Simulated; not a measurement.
# ZrO2 — Zr-91 nuclear quadrupole resonance

Cell: a computed structure from the Materials Project (it need not be an observed phase) whose atoms were relaxed with PBE, the cell held.

Space group P2_1/c (No. 14); a = 5.1540, b = 5.2281, c = 5.3297 Å, β = 99.44°.

| site | Wyckoff | site symmetry | x | y | z |
| --- | --- | --- | --- | --- | --- |
| Zr | 4e | 1 | 0.7234 | 0.9573 | 0.7904 |
| O5 | 4e | 1 | 0.0690 | 0.1661 | 0.8433 |
| O7 | 4e | 1 | 0.5514 | 0.2575 | 0.0215 |

One atom of each set is listed.

Method: Kohn–Sham DFT, PBE, plane waves and PAW, scalar-relativistic, 420 eV cutoff, Γ-centred 5×5×5 k-points, Fermi–Dirac smearing 0.02 eV.

Zr-91: I = 5/2, Q = -176.0 mb (year-2017 value). Static lattice, zero field.

(1) Predict the zero-field Zr-91 lines of each site.

Answers

(1) For I = 5/2 and η = 0 the lines are 3|C_Q|/20 and twice that; η pulls their ratio below 2.

```json
{"site": "Zr", "atoms": "4", "V_zz (10²¹ V/m²)": "5.46", "C_Q (MHz)": "-23.2", "η": "0.09", "line frequencies (MHz)": "3.52, 6.96"}
```

Without spin–orbit coupling (the program notes it for Zr) the gradients can shift by some per cent, and by up to a factor of two, as the program warns.

The relaxation (3 steps) took 56 s of wall time (56 s of CPU time) and 0.57 GiB at its peak, on 1 thread of Arm Neoverse V1 (aarch64; 8 cores open to the job, memory cap 3.0 GiB, no GPU), a shared host with a load of 0.4 a core.
